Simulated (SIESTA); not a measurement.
LaTe:

```
La Te
1.0
     0.00000    3.21800    3.21800
     3.21800    0.00000    3.21800
     3.21800    3.21800    0.00000
La Te
1 1
Cartesian
  0.0000 0.0000 0.0000
  3.2180 3.2180 3.2180
```

Base run:

* Program: SIESTA 5.4.2
* Functional: LDA
* Potentials or basis: PseudoDojo 0.4 standard (PBE and LDA files)
* Basis: DZP (energy shift 0.003 Ry; two zetas on semicore shells)
* Grid cutoff: 800 Ry
* Energy shift: 0.003 Ry
* k mesh: 7 × 7 × 7
* Occupations: fermi-dirac, width 0.05 eV
* Spin: no spin polarisation

Its results: band gap on the k mesh none (metal or under the smearing width); pressure -0.7 GPa.

**Question.** The run is repeated on the same cell with these changes: functional from LDA to PBEsol; potentials or basis from PseudoDojo 0.4 standard (PBE and LDA files) to PseudoDojo 0.4 standard (PBEsol files). What comes out?

**Answer.** Band gap on the k mesh none (metal or under the smearing width); pressure 0.5 GPa.

Caveats: the basis of atomic orbitals isn't converged, which shifts pressures, moduli and gaps; the potentials were made for another functional, which shifts forces and pressure (some runs).

Not every run made on this cell is shown here.

Wall times with 2 atoms in the input: LDA single point, 45 s; PBEsol single point, 47 s. They ran on one thread of Arm Neoverse V2. Each time covers all that its run computed. The hosts were shared, so the times are rough.
